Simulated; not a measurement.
# Run times of several calculations on SiP₂

Cell: 12 atoms, space group Pa-3, a = 5.682 Å, b = 5.682 Å, c = 5.682 Å, α = 90.00°, β = 90.00°, γ = 90.00°.

All runs are DFT with the program on 1 thread of Intel Xeon Platinum 8488C (Sapphire Rapids) (x86_64; 64 cores open to the job, memory cap 2.5 GiB, no GPU), a shared host.

**Question.** Rank the runs by wall time, shortest first.
A. single point at relaxed positions, r2SCAN, 500 eV, 6×6×6 k-points, smearing 0.05 eV
B. relaxation of the ions, PBE, 420 eV, 6×6×6 k-points, smearing 0.05 eV
C. single point, PBE, 420 eV, 6×6×6 k-points, smearing 0.05 eV

**Answer.** C (15 s, 0.58 GiB), A (27 s, 0.95 GiB), B (46 s, 0.59 GiB).
